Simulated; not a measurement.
## BaNaH₃Pd: computed properties

Computed with DFT r2SCAN, scalar-relativistic, plane waves, PAW.

Plane waves to 500 eV, a k mesh through Γ of 6×6×6 on the computed 12-atom cell and Gaussian smearing (0.02 eV); no spin polarisation.

The structure is relaxed at this level of theory with its symmetry kept.

The structure is hexagonal, space group P6_3/mmc (No. 194). Conventional cell: a = 6.068 Å, b = 6.068 Å, c = 6.052 Å, α = 90.00°, β = 90.00°, γ = 120.00°. Na (site symmetry -3m) has 6 H at 2.33 Å as nearest neighbours. Ba (site symmetry -6m2) is surrounded by 2 Pd at 3.03 Å and 6 H at 3.03 Å. H (site symmetry mm2) has 1 Pd at 1.73 Å as nearest neighbours. Pd (site symmetry -6m2) is surrounded by 3 H at 1.73 Å.

```json
{
 "Volume per atom": "16.08 Å³",
 "Formation energy from the elements' standard states (uncorrected)": "-0.509 eV/atom",
 "Generalised Kohn–Sham band gap": "1.84 eV, indirect from M to (0.000, -0.500, 0.438)",
 "Löwdin character of the top 1 eV of the valence band": "Pd 4d 50 %, H 1s 36 %, unprojected 9 %",
 "Electron masses at the edge by Cartesian direction of the standard setting (m_e; degenerate bands sorted by energy; no spin-orbit coupling)": "x: 0.57; y: 1.2; z: 0.28",
 "Hole masses at the edge by Cartesian direction of the standard setting (m_e; degenerate bands sorted by energy; no spin-orbit coupling)": "x: 0.53; y: 0.93; z: 1.3",
 "Bulk modulus": "39 GPa",
 "Its pressure derivative": "4.3"
}
```

Spin-orbit coupling is left out, which matters for the bands of heavy elements.

Time and hardware: 12 of the runs behind this took 5.4 s to 2.4 min of wall time each (median 92 s), on 1 to 2 threads (processor not recorded). Of these: r2SCAN fixed-volume relaxation (4 runs), 99 s to 2 min each on 2 threads; r2SCAN cell relaxation, 2.3 min on 2 threads; r2SCAN single point, 2.4 min on 2 threads. Each time covers all that its run computed. The program was a development build.
